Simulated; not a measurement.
**YSF, one structure, two calculations**

Cell: a structure deposited in the COD, ions relaxed with PBE at fixed cell.

Space group P6_3/mmc (No. 194); a = 4.0620, c = 16.6930 Å, γ = 120.00°.

| site | Wyckoff | site symmetry | x | y | z |
| --- | --- | --- | --- | --- | --- |
| Y1 | 2a | -3m. | 0.0000 | 0.0000 | 0.0000 |
| Y3 | 2c | -6m2 | 0.3333 | 0.6667 | 0.2500 |
| S | 4f | 3m. | 0.3333 | 0.6667 | 0.0855 |
| F9 | 2b | -6m2 | 0.0000 | 0.0000 | 0.2500 |
| F11 | 2d | -6m2 | 0.3333 | 0.6667 | 0.7500 |

One atom of each set is listed.

First run. All values are calculated (DFT, PBE, plane waves and PAW, scalar-relativistic, 420 eV cutoff, Γ-centred 6×6×2 k-points, Fermi–Dirac smearing 0.02 eV), not measured.

| site | V_zz (10²¹ V/m²) | η |
| --- | --- | --- |
| Y1 | 2.62 | 0.00 |
| Y3 | 4.67 | 0.00 |
| S | 0.92 | 0.00 |
| F9 | -1.26 | 0.00 |
| F11 | -1.35 | 0.00 |

Second run. The same atoms and settings, except that the functional is r2SCAN and the cutoff is 500 eV.

Task: What does the second run give?

Result: 

```json
{"site": "Y1", "V_zz": "2.63", "η": "0.00", "change of V_zz": "+0.01"}
{"site": "Y3", "V_zz": "4.77", "η": "0.00", "change of V_zz": "+0.10"}
{"site": "S", "V_zz": "0.70", "η": "0.00", "change of V_zz": "-0.22"}
{"site": "F9", "V_zz": "-0.86", "η": "0.00", "change of V_zz": "+0.40"}
{"site": "F11", "V_zz": "-0.96", "η": "0.00", "change of V_zz": "+0.39"}
```

The largest change of V_zz is on F9, from -1.26 to -0.86. In per cent, |V_zz| changes by 0 to +2 on Y, -24 on S, -32 to -29 on F (all sites that start above 0.5).

Without spin–orbit coupling (the program notes it for Y) the gradients can shift by some per cent, and by up to a factor of two, as the program warns.

Cost: of two timed runs behind this (inputs of 12 atoms), the shorter needed 38 s of wall time and the longer 44 s, on one thread of Arm Neoverse V1. Launch command: `dft run input.yaml --threads 1 --pin off --max-ram 2560MiB --backend cpu --events-out ev --progress --plain --runs-dir out`. The hosts were shared, and the program was a development build.
